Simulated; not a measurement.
The system is LaNiC2.

```
La Ni C
1.0
     3.99680    0.00000    0.00000
     0.00000    2.26940    3.05973
     0.00000   -2.26940    3.05973
La Ni C
1 1 2
Direct
  0.00000 0.00054 0.00054
  0.50000 0.61158 0.61158
  0.50000 0.15180 0.45108
  0.50000 0.45108 0.15180
```

The cell is a database's computed one.

| Quantity | Value |
| --- | --- |
| Program | unnamed code |
| Task | single point |
| Functional | PBE |
| Potentials or basis | built-in PAW |
| Cutoff | 420 eV (not typed: the program's choice for these potentials) |
| k mesh | 7 × 7 × 7 |
| Occupations | fermi-dirac, width 0.05 eV |
| Spin | collinear spin, ferromagnetic start |
| Starting moments | [0.0, 1.0, 0.0, 0.0] μB |

On this cell: pressure 1.6 GPa; largest force 0.116 eV/Å; net moment 0.00 μB per cell; band gap on the k mesh none (metal or under the smearing width).

The same run follows on a disturbed copy (atoms moved at random, drawn with an rms of 0.05 Å):

```
La Ni C
1.0
     3.99680    0.00000    0.00000
     0.00000    2.26940    3.05973
     0.00000   -2.26940    3.05973
La Ni C
1 1 2
Direct
  0.00485 0.01022 0.00301
  0.49652 0.59918 0.61966
  0.49158 0.15460 0.43282
  0.50063 0.45183 0.14727
```

Problem. What does the disturbed cell give?

Solution. The energy (extrapolated to zero smearing) moves by +23.5 meV/atom; pressure 3.8 GPa; largest force 2.246 eV/Å; net moment 0.00 μB per cell; band gap on the k mesh none (metal or under the smearing width).

Forces in eV/Å, atoms in the order of the input:
```
La  -0.216 -0.040 -0.459
Ni   0.088  1.069  0.114
C    0.113 -2.225  0.291
C    0.015  1.196  0.055
```

Stress tensor (GPa, compression positive):
```
 1.63  0.21  0.44
 0.21  8.15 -0.49
 0.44 -0.49  1.72
```

Caveats: the starting moments weren't kept.

Time and hardware: of two timed runs behind this (PBE single point; inputs of 4 atoms), the shorter took 48 s of wall time and the longer 1.8 min, on one thread of Intel Xeon at 2.3 GHz. Launch command: `dft run input.yaml --threads 1 --pin off --max-ram 3584MiB --backend cpu --events-out ev --progress --plain --runs-dir out`. The hosts were shared with other jobs. The program was a development build.
